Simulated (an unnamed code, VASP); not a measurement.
## PbO in two plane-wave programs

Wanted: the spread between two codes on one cell, functional and k mesh. The cell is taken from a series of runs on this material, whose earlier steps may have relaxed, scaled, displaced or heated it; both programs get it as it stands.

Calculated with the unnamed code; plane waves, with VASP 6.6.1 beside it; HSE06.

### 1. Starting point

It takes space group Pca2_1 (No. 29, orthorhombic). Conventional cell: a = 5.791 Å, b = 8.955 Å, c = 5.452 Å, α = 90.00°, β = 90.00°, γ = 90.00°. Nearest to Pb lie 3 O at 2.25 to 2.26 Å. Nearest to O lie 3 Pb at 2.25 to 2.26 Å. Farther neighbours and most contacts between anions are not listed.

### 2. The unnamed code: single point, HSE06

Unnamed-code runs on PAW files that the input asks for by source.

With cell and atoms fixed, the geometry can't cause a difference; cores, projectors, grids and the points listed under the comparison can.

Input file input.yaml:

```yaml
crystal:
  lattice:
    - [0.0, 0.0, 5.4517]
    - [5.79079, 0.0, 0.0]
    - [0.0, 8.95512, 0.0]
  atoms:
    - { symbol: Pb, position: [0.752484, 0.474081, 0.3527878153] }
    - { symbol: Pb, position: [0.752484, 0.974081, 0.6472121847] }
    - { symbol: Pb, position: [0.252484, 0.525919, 0.6472121847] }
    - { symbol: Pb, position: [0.252484, 0.025919, 0.3527878153] }
    - { symbol: O, position: [0.86705, 0.115667, 0.4231776539] }
    - { symbol: O, position: [0.86705, 0.615667, 0.5768223461] }
    - { symbol: O, position: [0.36705, 0.384333, 0.4231776539] }
    - { symbol: O, position: [0.36705, 0.884333, 0.5768223461] }
kpoints:
  mp_grid: { grid: [2, 2, 2] }
hamiltonian:
  xc: hse06
  pseudopotentials: { kind: paw, source: dft }
scf:
  occupations: { method: fixed }
  n_extra_bands: 6
  lower_state_search: "off"
  convergence: { dr2_threshold: 1.0e-09 }
output:
  eigenvalues: true
```

Launch:

```sh
$ dft run input.yaml --threads 8 --pin off --max-ram 18432MiB --backend cpu --events-out ev --progress --plain --runs-dir out
```

Numbers of over 12 decimals in the logs are rounded to 6 here.

The log of the run:

```text
scf.n_extra_bands = 6 over 56 filled bands (N_el = 112.0): the run solves 62 bands
exact exchange: scf.exx.singularity resolves to wigner_seitz, which cuts the screened interaction at the faces of the exchange supercell's Wigner-Seitz cell, so that each pair interacts once, at the shortest of its separations (the periodic images that this leaves out come, for a point-like exchange hole, to about 0.001 eV on a filled level). The cut falls within the interaction's reach, and what an exchange supercel [...]
Engine: dft, aarch64-unknown-linux-gnu
Pseudopotentials: kind: paw
Pseudopotential: Pb, paw, valence charge 22, recommended cutoff 580 eV (normal), Pb.paw
Pseudopotential: O, paw, valence charge 6, recommended cutoff 930 eV (normal), O.paw
Functional definition: HSE06
  parameter a = 0.25
  parameter omega = 0.11/bohr
  exchange = pbe_x - a*pbe_x_sr(omega) + a*exact_x_sr(omega)
  correlation = pbe_c
davidson cushion auto → on  (no smearing: the cushion is to keep the highest requested band from converging to the state above it; pin scf.eigensolver.cushion to override)
exact exchange (on PAW files that of the plane waves, all of it where the separable form is declined too) is computed from pair densities and not by density-matrix convolution, because memory is short: the convolution, which is usually faster, keeps the exchange operator as a matrix at each irreducible k-point or, where blocks serve (scf.exx.build), one block of their elements at a time (for builds on a GPU, the tabl [...]
Crystal: 8 atoms, lattice volume = 282.710 Å³
Basis set: ecut = 930 eV, 18231 PW (Γ)
Bands: 62, of which v1, the nominal top of the filled ones, is band 56 counted from 1 (55 counted from 0)
Symmetry: 4 space group operations
Space group: Pca21 (ITA 29), of the structure as read, at distance tolerance 6.6e-5 Å
k-points: 8
Non-local potential: Pb, projectors of the file, l = 0: 3, l = 1: 3, l = 2: 3, l = 3: 2
Non-local potential: O, projectors of the file, l = 0: 2, l = 1: 2, l = 2: 1
PAW form: soft (Blöchl's): semilocal exchange-correlation on the pseudo side does not see the compensation charge
PAW frozen core: Pb, regenerated for the run's functional, and the local potential with it (the file was generated under x = pbe(κ = 0.804, μ = 0.219515), c = pbe(β = 0.066725))
[...]
SCF iter   1: F=—  HF=-63450.905515 eV  |F-HF|=—  |Δ(HF+E_count)|=         —  Δρ=1.09e-1  dr2=4.32e1  ethr=1.00e-1  ⟨swp⟩=3.4  Hψ=1234  notcnv=0
preconditioner: auto → none  [insulator: Δε(μ)=4.520 eV  Ē_g=15.205 eV  n_scr=54 (ndim 8)  ℏωp=19.8 eV  f_vac=0.380]
SCF iter   2: F=—  HF=-63453.622536 eV  |F-HF|=—  |Δ(HF+E_count)|=    2.72e0  Δρ=1.64e-1  dr2=8.63e1  ethr=3.85e-2  ⟨swp⟩=4.5  Hψ=1342  notcnv=0
iter 3 solved again at ethr=1.92e-3 eV; its pass at ethr=3.85e-2 eV (dr2=2.15e0 eV) is discarded
SCF iter   3: F=—  HF=-63441.206327 eV  |F-HF|=—  |Δ(HF+E_count)|=    1.24e1  Δρ=3.78e-2  dr2=2.10e0  ethr=1.92e-3  ⟨swp⟩=2.0  Hψ=2304  notcnv=0
SCF iter   4: F=—  HF=-63440.927392 eV  |F-HF|=—  |Δ(HF+E_count)|=   2.79e-1  Δρ=1.46e-2  dr2=7.44e-1  ethr=1.88e-3  ⟨swp⟩=3.0  Hψ=1133  notcnv=0
SCF iter   5: F=—  HF=-63440.935209 eV  |F-HF|=—  |Δ(HF+E_count)|=   7.82e-3  Δρ=9.51e-3  dr2=5.78e-1  ethr=6.65e-4  ⟨swp⟩=2.0  Hψ=1096  notcnv=0
SCF iter   6: F=—  HF=-63440.821223 eV  |F-HF|=—  |Δ(HF+E_count)|=   1.14e-1  Δρ=2.90e-3  dr2=5.86e-2  ethr=5.16e-4  ⟨swp⟩=2.8  Hψ=1107  notcnv=0
SCF iter   7: F=—  HF=-63440.807505 eV  |F-HF|=—  |Δ(HF+E_count)|=   1.37e-2  Δρ=6.06e-4  dr2=1.46e-3  ethr=5.23e-5  ⟨swp⟩=3.2  Hψ=1206  notcnv=0
SCF iter   8: F=-63440.807276 eV  HF=-63440.807318 eV  |F-HF|=4.15e-5  |Δ(HF+E_count)|=   1.87e-4  Δρ=1.27e-4  dr2=5.64e-5  ethr=1.31e-6  ⟨swp⟩=3.0  Hψ=1231  notcnv=0
SCF 1 stopped early in 8 iterations: F = -63440.807276 eV  dr2 = 5.64e-5
  greatest PAW one-centre occupation: 1.000 electrons in one spin orbital (limit 2), on the Pb atom at site 3 (counted from 0), in its partial waves of l = 0
Initial density: handed on by an earlier stage of this run
Initial wavefunctions: those handed on with the density
Functional: x = pbe(κ = 0.804, μ = 0.219515) + 0.25 (exact − pbe) at short range (hse, ω = 0.207870 Å⁻¹), c = pbe(β = 0.066725); HSE06 as pw.x's `hse` composes it (authors' and Libxc's form: `xc: wpbeh`)
Exchange kernel: α = 0.2500, screened, ω = 0.2079 Å⁻¹, Wigner–Seitz truncation, v(0) = 982.9157 eV·Å³, q-mesh 2×2×2, nearest image of the exchange supercell L = 10.90 Å, pair-density grid 40×40×60, without the augmentation charges, whose exchange is taken in its separable form by FFT convolution over the k-point mesh (sized by the pseudopotential files, 60×60×90 at the most)
Frozen-core exchange: fock
SCF iter   1: F=—  HF=-63450.610424 eV  |F-HF|=—  |Δ(HF+E_count)|=         —  Δρ=6.94e-3  dr2=1.65e-1  ethr=5.04e-7  ⟨swp⟩=7.6  Hψ=2601  notcnv=0
preconditioner: auto → none  [insulator: Δε(μ)=3.974 eV  Ē_g=16.473 eV  n_scr=54 (ndim 8)  ℏωp=19.8 eV  f_vac=0.419]
[...]
SCF iter   5: F=—  HF=-63450.598507 eV  |F-HF|=—  |Δ(HF+E_count)|=   8.29e-4  Δρ=1.93e-4  dr2=2.43e-4  ethr=5.04e-7  ⟨swp⟩=3.8  Hψ=1287  notcnv=0
SCF iter   6: F=-63450.599126 eV  HF=-63450.599148 eV  |F-HF|=2.23e-5  |Δ(HF+E_count)|=   6.41e-4  Δρ=9.25e-5  dr2=3.54e-5  ethr=1.56e-7  ⟨swp⟩=3.6  Hψ=1362  notcnv=0
SCF 2 stopped early in 6 iterations: F = -63450.599126 eV  dr2 = 3.54e-5
  greatest PAW one-centre occupation: 1.000 electrons in one spin orbital (limit 2), on the Pb atom at site 0 (counted from 0), in its partial waves of l = 0
hybrid outer 1: dexx = +4.291e-2 eV, tail = 1.00e-4 eV
Exchange kernel: α = 0.2500, screened, ω = 0.2079 Å⁻¹, Wigner–Seitz truncation, v(0) = 982.9157 eV·Å³, q-mesh 2×2×2, nearest image of the exchange supercell L = 10.90 Å, pair-density grid 40×40×60, without the augmentation charges, whose exchange is taken in its separable form by FFT convolution over the k-point mesh (sized by the pseudopotential files, 60×60×90 at the most)
Frozen-core exchange: fock
SCF iter   1: F=—  HF=-63450.599484 eV  |F-HF|=—  |Δ(HF+E_count)|=         —  Δρ=7.44e-5  dr2=2.33e-5  ethr=4.47e-7  ⟨swp⟩=2.8  Hψ=1108  notcnv=0
preconditioner: auto → none  [insulator: Δε(μ)=3.865 eV  Ē_g=16.393 eV  n_scr=54 (ndim 8)  ℏωp=19.8 eV  f_vac=0.422]
SCF iter   2: F=—  HF=-63450.599480 eV  |F-HF|=—  |Δ(HF+E_count)|=   4.63e-6  Δρ=2.86e-5  dr2=4.26e-6  ethr=1.97e-8  ⟨swp⟩=3.0  Hψ=1180  notcnv=0
iter 3 solved again at ethr=2.13e-11 eV; its pass at ethr=2.68e-9 eV (dr2=2.38e-8 eV) is discarded
SCF iter   3: F=—  HF=-63450.599479 eV  |F-HF|=—  |Δ(HF+E_count)|=   6.29e-7  Δρ=4.44e-6  dr2=2.55e-7  ethr=2.13e-11  ⟨swp⟩=3.2  Hψ=2704  notcnv=0
SCF iter   4: F=—  HF=-63450.599481 eV  |F-HF|=—  |Δ(HF+E_count)|=   1.73e-6  Δρ=8.24e-6  dr2=3.19e-7  ethr=2.03e-11  ⟨swp⟩=5.2  Hψ=1958  notcnv=0  defer=6
SCF iter   5: F=—  HF=-63450.599481 eV  |F-HF|=—  |Δ(HF+E_count)|=   7.33e-8  Δρ=1.45e-6  dr2=1.26e-8  ethr=2.03e-11  ⟨swp⟩=4.0  Hψ=1536  notcnv=0
SCF iter   6: F=—  HF=-63450.599481 eV  |F-HF|=—  |Δ(HF+E_count)|=   3.50e-8  Δρ=1.70e-6  dr2=8.77e-9  ethr=7.89e-12  ⟨swp⟩=5.2  Hψ=1516  notcnv=0  defer=3
SCF iter   7: F=-63450.599481 eV  HF=-63450.599481 eV  |F-HF|=2.91e-11  |Δ(HF+E_count)|=   2.02e-9  Δρ=2.76e-7  dr2=2.91e-10  ethr=7.63e-12  ⟨swp⟩=3.0  Hψ=1229  notcnv=0
SCF 3 converged in 7 iterations: F = -63450.599481 eV  dr2 = 2.91e-10
hybrid outer 2: dexx = +1.965e-6 eV, tail = 4.91e-9 eV, Δε = 2.41e-3 eV (about 2.29e-5 eV left of the loop's levels)
hybrid SCF converged: 2 outer / 13 inner (+8 warm-up), last move |dexx| = 1.97e-6 eV, tail = 4.91e-9 eV
Stability not checked: this state was not tested for a lower state beside it, because the functional holds exact exchange (a hybrid, or Hartree-Fock), whose exchange loop this test does not read (fock_operator; see scf.lower_state_search)
Free energy (F): -63450.599481 eV
Frozen-core exchange: fock
Harris-Foulkes:  -63450.599481 eV  (|F-HF|=2.91e-11)
Internal energy: -63450.599481 eV  (E = F + TS)
E sigma→0 (E₀):  -63450.599481 eV
Fermi energy:    2.509317 eV
--- Per-component energies (eV) ---
  E_band       = -3774.631437
  E_kinetic    = 4168.666750
  E_local      = -37392.324515  (includes V_loc(G=0)·N_el)
  E_nonlocal   = 5905.333706
  E_hartree    = 14219.748442
  E_xc         = -1047.286533
  E_vxc        = -1279.948319  (∫ρ·V_xc dr)
  E_exx        = -437.956228  (= α·E_x^exact, valence–valence)
  E_paw        = -42483.978204  (= ΣΔE_a)
  E_vpaw       = -2739.943660  (= ΣTr[D̂ρ^β])
  E_aug_tail   = -0.000009  (compensation charges beyond the density's cutoff)
  E_ewald      = -6375.836147
  E_core_change = -6.966742  (= ΣΔE_core)
  E_smearing   = -0.000000  (= −TS)
  E_closure    = 0.000000  (closes the sum)
  Σ components = -63450.599481   (vs F -63450.599481, Δ=0.00e0)
--- Band table (eV; the first three rows and the last of 8) ---
  k-point 0: bands = [... 52 lower, 1.4978, 1.8991, 2.3161, 2.5093, 6.3718, 6.9787, 7.6875, 7.9140, ... 2 higher]
  k-point 1: bands = [... 52 lower, 1.5056, 1.9074, 2.3189, 2.4360, 6.3832, 7.4524, 7.7691, 7.8126, ... 2 higher]
  k-point 2: bands = [... 52 lower, 1.5809, 1.5809, 2.1181, 2.1181, 7.3328, 7.3328, 7.7068, 7.7068, ... 2 higher]
  k-point 7: bands = [... 52 lower, 1.6949, 1.6949, 1.6949, 1.6949, 6.4065, 6.4065, 6.4065, 6.4065, ... 2 higher]
```

It took 2.8 min on 8 threads of Arm Neoverse V1, shared host; peak memory 4.2 GiB.

### 3. VASP: single point, HSE06

The same cell, functional and mesh now go to VASP, with its own data sets.

Lines of VASP's logs that name or quote its potential files are left out.

The run reads the wave functions of an earlier VASP run, which isn't shown here.

Input file INCAR:

```
SYSTEM = PbO
PREC = Accurate
ENCUT = 520
EDIFF = 1E-06
NELM = 100
ISMEAR = 0
SIGMA = 0.01
LREAL = .FALSE.
ALGO = Normal
LHFCALC = .TRUE.
AEXX = 0.25
GGA = PE
HFSCREEN = 0.208
LASPH = .TRUE.
NBANDS = 49
PRECFOCK = Fast
LORBIT = 11
LWAVE = .FALSE.
LCHARG = .FALSE.
NCORE = 8
ISIF = 2
```

Input file POSCAR:

```
PbO
1.0
    0.0000000000      0.0000000000      5.4517000000
    5.7907900000      0.0000000000      0.0000000000
    0.0000000000      8.9551200000      0.0000000000
Pb O
4 4
Direct
    0.7524840000      0.4740810000      0.3527878153
    0.7524840000      0.9740810000      0.6472121847
    0.2524840000      0.5259190000      0.6472121847
    0.2524840000      0.0259190000      0.3527878153
    0.8670500000      0.1156670000      0.4231776539
    0.8670500000      0.6156670000      0.5768223461
    0.3670500000      0.3843330000      0.4231776539
    0.3670500000      0.8843330000      0.5768223461
```

Input file KPOINTS:

```
Automatic mesh
0
Gamma
2 2 2
0 0 0
```

PAW data sets: Pb_d and O (PBE family, release 64).

Launch:

```sh
$ mpirun -np 8 vasp_std
```

The log of the run:

```text
[banner, memory and clock lines left out]
running    8 mpi-ranks, on    1 nodes
 distrk:  each k-point on    8 cores,    1 groups
 distr:  one band on    8 cores,    1 groups

 POSCAR found type information on POSCAR PbO
 POSCAR found :  2 types and       8 ions
|                                                                             |
|           W    W    AA    RRRRR   N    N  II  N    N   GGGG   !!!           |
|           W    W   A  A   R    R  NN   N  II  NN   N  G    G  !!!           |
|           W    W  A    A  R    R  N N  N  II  N N  N  G       !!!           |
|           W WW W  AAAAAA  RRRRR   N  N N  II  N  N N  G  GGG   !            |
|           WW  WW  A    A  R   R   N   NN  II  N   NN  G    G                |
|           W    W  A    A  R    R  N    N  II  N    N   GGGG   !!!           |
|                                                                             |
|     For optimal performance we recommend to set                             |
|       NCORE = 2 up to number-of-cores-per-socket                            |
|     NCORE specifies how many cores store one orbital (NPAR=cpu/NCORE).      |
|     This setting can greatly improve the performance of VASP for DFT.       |
|     The default, NCORE=1 might be grossly inefficient on modern             |
|     multi-core architectures or massively parallel machines. Do your        |
|     Unfortunately you need to use the default for GW and RPA                |
|     calculations (for HF NCORE is supported but not extensively tested      |
|     yet).                                                                   |
|                                                                             |

 LDA part: xc-table for (Slater+PW92), standard interpolation
 found WAVECAR, reading the header
 POSCAR, INCAR and KPOINTS ok, starting setup
 FFT: planning ... GRIDC
 FFT: planning ... GRID_SOFT
 FFT: planning ... GRID
 reading WAVECAR
 the WAVECAR file was read successfully
 initial charge from wavefunction
 entering main loop
       N       E                     dE             d eps       ncg     rms          rms(c)
DAV:   1    -0.528000720530E+02   -0.52800E+02   -0.17722E+00   876   0.116E+01    0.116E+00
DAV:   2    -0.528232935933E+02   -0.23222E-01   -0.31325E-01  1007   0.244E+00    0.731E-01
DAV:   3    -0.528178407680E+02    0.54528E-02   -0.52538E-02  1216   0.125E+00    0.478E-01
DAV:   4    -0.528172931512E+02    0.54762E-03   -0.56480E-03  1060   0.523E-01    0.315E-01
DAV:   5    -0.528163463157E+02    0.94684E-03   -0.17215E-03  1191   0.311E-01    0.148E-01
DAV:   6    -0.528162204333E+02    0.12588E-03   -0.45316E-04   886   0.115E-01    0.783E-02
DAV:   7    -0.528161482711E+02    0.72162E-04   -0.62179E-05  1183   0.717E-02    0.483E-02
DAV:   8    -0.528161378254E+02    0.10446E-04   -0.43484E-05  1038   0.361E-02    0.319E-02
DAV:   9    -0.528161346754E+02    0.31500E-05   -0.75530E-06   912   0.197E-02    0.189E-02
DAV:  10    -0.528161334510E+02    0.12244E-05   -0.41062E-06   718   0.112E-02    0.106E-02
DAV:  11    -0.528161330616E+02    0.38943E-06   -0.94010E-07   598   0.777E-03
   1 F= -.52816133E+02 E0= -.52816133E+02  d E =-.223290E-41
```

[end of part 1 of 2]

[Lines on the potential files, build, host, timing and source positions are cut from VASP's logs without a mark.]

[Logs are printed without paths, hosts, clocks, repeated set-up lines and the standing remarks that a program may print on its own settings, such as how far it seeks lower states.]

[Hosts, paths, dates, database ids (printed as entryN), source tags and the programs' standing remarks are cut or masked in the printed files.]

[VASP runs that did not converge can be left out without a line of their own.]
